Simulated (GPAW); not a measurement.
# TiRh (Pm-3m) in GPAW: convergence with plane-wave cutoff (eV)

Aim: find how far plane-wave cutoff (eV) must go before the results for TiRh settle, at r2SCAN. This setting moves, with any that are tied to it; all else stays.

All numbers are computed with GPAW 26.7.0; they aren't measurements. Logs are shortened: lines on timing, memory, paths and dates and some standing lists are left out, and cuts for length are marked. The log counts tension as positive stress, the text compression.

**1. The crystal as given**

It takes space group Pm-3m (No. 221, cubic). The conventional cell has a = 3.115 Å, b = 3.115 Å, c = 3.115 Å, α = 90.00°, β = 90.00°, γ = 90.00°. Rh (site symmetry m-3m) is surrounded by 8 Ti at 2.70 Å. Ti (site symmetry m-3m) has 8 Rh at 2.70 Å as nearest neighbours.

The cell comes from a database or a generator and needn't be the stable form of this composition.

**2. With plane-wave cutoff (eV) 200**

run.py

```python
from ase import Atoms
from ase.dft.bandgap import bandgap
from ase.io import write
from ase.units import GPa
from gpaw import GPAW, PW

atoms = Atoms(['Rh', 'Ti'],
              cell=[[3.115202, 0.0, 0.0],
                    [0.0, 3.115202, 0.0],
                    [0.0, 0.0, 3.115202]],
              scaled_positions=[[0.0, 0.0, 0.0],
                                [0.5, 0.5, 0.5]],
              pbc=True)

calc = GPAW(mode=PW(200),
            xc='MGGA_X_R2SCAN+MGGA_C_R2SCAN',
            kpts={'size': (9, 9, 9), 'gamma': True},
            occupations={'name': 'fermi-dirac', 'width': 0.05},
            nbands=26,
            convergence={'density': 1e-05, 'energy': 1e-05},
            maxiter=100,
            txt='gpaw.txt')
atoms.calc = calc
energy = atoms.get_potential_energy()
forces = atoms.get_forces()
stress = atoms.get_stress()
calc.write('gs.gpw')
write('result.traj', atoms)
print(f'Energy: {energy:.6f} eV')
print('Forces (eV/A):')
print(forces.round(4))
print('Stress (GPa):', (stress / GPa).round(3))
print('Fermi level:', round(calc.get_fermi_level(), 4), 'eV')
print(f'Gap: {bandgap(calc)[0]:.4f} eV, direct: {bandgap(calc, direct=True)[0]:.4f} eV')
```

Potentials or basis: GPAW PAW data sets (gpaw-data 1.2.1), pw.

The run is started by

```
> OMP_NUM_THREADS=1 python run.py
```

Wall time 22 s (1 thread of Intel Xeon Platinum 8488C (Sapphire Rapids), shared host); peak memory 0.29 GiB.

What came out:

```yaml
Free_energy: -31.3132 eV
Pressure: -24.4 GPa
Band_gap_on_the_k_mesh: none (metal or under the smearing width)
```

**3. With plane-wave cutoff (eV) 250**

Changes to run.py since step 2:

```diff
@@ -14,3 +14,3 @@
 
-calc = GPAW(mode=PW(200),
+calc = GPAW(mode=PW(250),
             xc='MGGA_X_R2SCAN+MGGA_C_R2SCAN',
```

Potentials or basis: GPAW PAW data sets (gpaw-data 1.2.1), pw.

The run is started by

```
> OMP_NUM_THREADS=1 python run.py
```

It took 26 s on 1 thread of Intel Xeon Platinum 8488C (Sapphire Rapids), shared host; peak memory 0.29 GiB.

What came out:

* Free energy: -31.8641 eV
* Pressure: -7.3 GPa
* Band gap on the k mesh: none (metal or under the smearing width)

**4. With plane-wave cutoff (eV) 300**

Changes to run.py since step 3:

```diff
@@ -14,3 +14,3 @@
 
-calc = GPAW(mode=PW(250),
+calc = GPAW(mode=PW(300),
             xc='MGGA_X_R2SCAN+MGGA_C_R2SCAN',
```

The run is started by

```
> OMP_NUM_THREADS=1 python run.py
```

It took 36 s on 1 thread of Intel Xeon Platinum 8488C (Sapphire Rapids), shared host; peak memory 0.29 GiB.

Results:

```yaml
Free_energy: -32.1999 eV
Pressure: -9.8 GPa
Band_gap_on_the_k_mesh: none (metal or under the smearing width)
```

**5. With plane-wave cutoff (eV) 350**

Changes to run.py since step 4:

```diff
@@ -14,3 +14,3 @@
 
-calc = GPAW(mode=PW(300),
+calc = GPAW(mode=PW(350),
             xc='MGGA_X_R2SCAN+MGGA_C_R2SCAN',
```

The run is started by

```
> OMP_NUM_THREADS=1 python run.py
```

Run time: 29 s. Hardware: 1 thread of Intel Xeon Platinum 8488C (Sapphire Rapids), shared host; peak memory 0.29 GiB.

Results:

```yaml
Free_energy: -32.5021 eV
Pressure: -8.1 GPa
Band_gap_on_the_k_mesh: none (metal or under the smearing width)
```

**6. With plane-wave cutoff (eV) 400**

Changes to run.py since step 5:

```diff
@@ -14,3 +14,3 @@
 
-calc = GPAW(mode=PW(350),
+calc = GPAW(mode=PW(400),
             xc='MGGA_X_R2SCAN+MGGA_C_R2SCAN',
```

Potentials or basis: GPAW PAW data sets (gpaw-data 1.2.1), pw.

The run is started by

```
> OMP_NUM_THREADS=1 python run.py
```

It took 29 s on 1 thread of Intel Xeon Platinum 8488C (Sapphire Rapids), shared host; peak memory 0.3 GiB.

Results:

- Free energy: -32.6578 eV
- Pressure: -5.0 GPa
- Band gap on the k mesh: none (metal or under the smearing width)

**7. With plane-wave cutoff (eV) 500**

Changes to run.py since step 6:

```diff
@@ -14,3 +14,3 @@
 
-calc = GPAW(mode=PW(400),
+calc = GPAW(mode=PW(500),
             xc='MGGA_X_R2SCAN+MGGA_C_R2SCAN',
```

The run is started by

```
> OMP_NUM_THREADS=1 python run.py
```

Wall time 47 s (1 thread of Intel Xeon Platinum 8488C (Sapphire Rapids), shared host); peak memory 0.31 GiB.

Results (log left out):

```yaml
Free_energy: -32.7260 eV
Pressure: -3.0 GPa
Band_gap_on_the_k_mesh: none (metal or under the smearing width)
```

**8. With plane-wave cutoff (eV) 600**

Changes to run.py since step 7:

```diff
@@ -14,3 +14,3 @@
 
-calc = GPAW(mode=PW(500),
+calc = GPAW(mode=PW(600),
             xc='MGGA_X_R2SCAN+MGGA_C_R2SCAN',
```

The run is started by

```
> OMP_NUM_THREADS=1 python run.py
```

Run time: 50 s. Hardware: 1 thread of Intel Xeon Platinum 8488C (Sapphire Rapids), shared host; peak memory 0.32 GiB.

Results (log left out):

```
Free energy            : -32.7468 eV
Pressure               : -3.1 GPa
Band gap on the k mesh : none (metal or under the smearing width)
```

**9. With plane-wave cutoff (eV) 800**

Changes to run.py since step 8:

```diff
@@ -14,3 +14,3 @@
 
-calc = GPAW(mode=PW(600),
+calc = GPAW(mode=PW(800),
             xc='MGGA_X_R2SCAN+MGGA_C_R2SCAN',
```

Potentials or basis: GPAW PAW data sets (gpaw-data 1.2.1), pw.

The run is started by

```
> OMP_NUM_THREADS=1 python run.py
```

Run time: 82 s. Hardware: 1 thread of Intel Xeon Platinum 8488C (Sapphire Rapids), shared host; peak memory 0.34 GiB.

It converged, with:

```yaml
Free_energy: -32.7821 eV
Pressure: -2.8 GPa
Band_gap_on_the_k_mesh: none (metal or under the smearing width)
```

**10. With plane-wave cutoff (eV) 1000**

Changes to run.py since step 9:

```diff
@@ -14,3 +14,3 @@
 
-calc = GPAW(mode=PW(800),
+calc = GPAW(mode=PW(1000),
             xc='MGGA_X_R2SCAN+MGGA_C_R2SCAN',
```

Potentials or basis: GPAW PAW data sets (gpaw-data 1.2.1), pw.

The run is started by

```
> OMP_NUM_THREADS=1 python run.py
```

gpaw.txt:

```text
__  _  _
 | _ |_)|_||  |
 |__||  | ||/\| - 26.7.0

Input parameters:
  mode=PW(ecut=1000.0),
  convergence={'density': 1e-05, 'energy': 1e-05},
  kpts=MonkhorstPack(size=(9, 9, 9), gamma=True),
  maxiter=100,
  nbands=26,
  occupations=Occupations(name='fermi-dirac', width=0.05),
  xc=XC(name='MGGA_X_R2SCAN+MGGA_C_R2SCAN')

Diagonalizing LCAO Hamiltonian
Converting LCAO to pw mode
   .-------.
  /|       |
 * |       |
 | |  Ti   |
 | .-------.
 |/       /
 Rh------*

Atoms  # Å, Bohr magnetons
|   | symbol |        x |        y |        z |    initial magnetic moments |
|---|--------|----------|----------|----------|-----------------------------|
| 0 |     Rh | 0.000000 | 0.000000 | 0.000000 | ( 0.0000,  0.0000,  0.0000) |
| 1 |     Ti | 1.557601 | 1.557601 | 1.557601 | ( 0.0000,  0.0000,  0.0000) |

Unit cell  # Å
| periodic |        x |        y |        z |  lengths |    angles |
|----------|----------|----------|----------|----------|-----------|
|      yes | 3.115202 | 0.000000 | 0.000000 | 3.115202 | 90.000000 |
|      yes | 0.000000 | 3.115202 | 0.000000 | 3.115202 | 90.000000 |
|      yes | 0.000000 | 0.000000 | 3.115202 | 3.115202 | 90.000000 |

Number of symmetries: 48
Symmetry operations  # r_c * U_cc + t_c -> r_c
|    | kind |            matrix            |
|----|------|------------------------------|
|  0 |  E   |  1, 0, 0,  0, 1, 0,  0, 0, 1 |
|  1 |  σ   |  1, 0, 0,  0, 1, 0,  0, 0,-1 |
|  2 |  σ   |  1, 0, 0,  0, 0, 1,  0, 1, 0 |
|  3 |  C4  |  1, 0, 0,  0, 0, 1,  0,-1, 0 |
|  4 |  C4  |  1, 0, 0,  0, 0,-1,  0, 1, 0 |
|  5 |  σ   |  1, 0, 0,  0, 0,-1,  0,-1, 0 |
|  6 |  σ   |  1, 0, 0,  0,-1, 0,  0, 0, 1 |
|  7 |  C2  |  1, 0, 0,  0,-1, 0,  0, 0,-1 |
|  8 |  σ   |  0, 1, 0,  1, 0, 0,  0, 0, 1 |
|  9 |  C2  |  0, 1, 0,  1, 0, 0,  0, 0,-1 |
| 10 |  C3  |  0, 1, 0,  0, 0, 1,  1, 0, 0 |
| 11 |  S6  |  0, 1, 0,  0, 0, 1, -1, 0, 0 |
| 12 |  S6  |  0, 1, 0,  0, 0,-1,  1, 0, 0 |
| 13 |  C3  |  0, 1, 0,  0, 0,-1, -1, 0, 0 |
| 14 |  C4  |  0, 1, 0, -1, 0, 0,  0, 0, 1 |
[... 145 lines left out ...]
  Trust region scale: 1.0
  Backstep threshold: 4.0
  History deletion threshold: 6.0
  Fourier metric: weight=20.0, sigma=0.015

occupation numbers:
  Fermi-Dirac:
    width: 0.0500  # eV

poisson solver:
  ecut: 8000.0  # eV

xc functional:
  name: MGGA_X_R2SCAN+MGGA_C_R2SCAN with 2 nearest neighbor stencil

convergence criteria:
- Maximum integral of absolute [dens]ity change: 1e-05 electrons / valence electron
- Maximum [total energy] change in last 3 cyles: 1e-05 eV / valence electron
- Maximum integral of absolute [eigenst]ate change: 4e-08 eV^2 / valence electron
maximum number of iterations: 100

SCF iterations
|iter     | |      energy | eigst |  dens |
|---------|-|-------------|-------|-------|
|iter:   1| |  -40.679104 | +0.34 |       |
|iter:   2| |  -33.276239 | -1.51 | -1.08 |
|iter:   3| |  -33.053874 | -2.27 | -1.21 |
|iter:   4| |  -32.811869 | -2.12 | -1.32 |
|iter:   5| |  -32.771186 | -2.50 | -1.61 |
|iter:   6| |  -32.772049 | -3.29 | -1.92 |
|iter:   7| |  -32.778999 | -3.27 | -2.28 |
|iter:   8| |  -32.778173 | -3.97 | -2.45 |
|iter:   9| |  -32.777583 | -4.46 | -2.67 |
|iter:  10| |  -32.777615 | -5.66 | -3.20 |
|iter:  11| |  -32.777581c| -5.96 | -3.42 |
|iter:  12| |  -32.777587c| -7.49c| -4.06 |
|iter:  13| |  -32.777587c| -7.64c| -4.84 |
|iter:  14| |  -32.777588c| -8.15c| -5.04c|

Converged in 14 steps
Energy contributions relative to reference atoms: (reference = -153358.661282)

Energy contributions:
  Kinetic:           0.595368
  Coulomb:          -3.920830
  Zero:             -0.196855
  External:          0.000000
  Xc:              -29.241256
  Entropy:          -0.028030
  Spinorbit:         0.000000
  ----------------------------
  Free energy:     -32.791603
  Extrapolated:    -32.777588

dipole moment: (-9.378779, -9.378779, -9.378779)  # |e|*Ang

Fermi level: 10.777
Eigenvalues  # (at kpt = [0.000, 0.000, 0.000])
| band index |      eig [eV] | occ [0-2] |
|------------|---------------|-----------|
|          0 |       -49.343 |     2.000 |
|        ... |               |           |
|          5 |       -24.427 |     2.000 |
|          6 |       -24.427 |     2.000 |
|          7 |         2.832 |     2.000 |
|          8 |         5.354 |     2.000 |
|          9 |         5.354 |     2.000 |
|         10 |         8.275 |     2.000 |
[... 8 lines left out ...]
|         19 |        19.701 |     0.000 |
|         20 |        19.701 |     0.000 |
|        ... |               |           |
|         25 |        30.545 |     0.000 |

No gap
No difference between direct/indirect transitions

Forces  # eV/Ang
|        x |        y |        z |
|----------|----------|----------|
| -0.00000 | -0.00000 | -0.00000 |  # Rh   0
| -0.00000 | -0.00000 | -0.00000 |  # Ti   1

Stress tensor  # eV/Ang^3
|        x |        y |        z |
|----------|----------|----------|
| 0.015887 | 0.000000 | 0.000000 |
| 0.000000 | 0.015887 | 0.000000 |
| 0.000000 | 0.000000 | 0.015887 |

# Writing to gs.gpw (mode='')
```

Run time: 1.8 min. Hardware: 1 thread of Intel Xeon Platinum 8488C (Sapphire Rapids), shared host; peak memory 0.36 GiB.

Results:

```yaml
Free_energy: -32.7916 eV
Pressure: -2.5 GPa
Band_gap_on_the_k_mesh: none (metal or under the smearing width)
```

**11. Result**

```csv
plane-wave cutoff (eV),"energy less the tightest run, at zero smearing (meV/atom)",pressure (GPa),SCF cycles,CPU time (s),peak memory (GiB)
200,739.33,-24.43,13,22,0.29
250,463.73,-7.27,14,26,0.29
300,295.84,-9.82,14,36,0.29
350,144.72,-8.15,14,29,0.29
400,66.86,-5.05,14,29,0.3
500,32.81,-2.97,14,47,0.31
600,22.39,-3.10,14,50,0.32
800,4.77,-2.78,14,82,0.34
1000,0.00,-2.55,14,110,0.36
```

Not settled before the last step: the energy (to 1 meV/atom), the pressure (to 0.1 GPa). The tightest run that finished is the yardstick and may itself not be fully converged.

Caveats: the PAW data sets were made with another functional, which shifts forces and pressure a little.
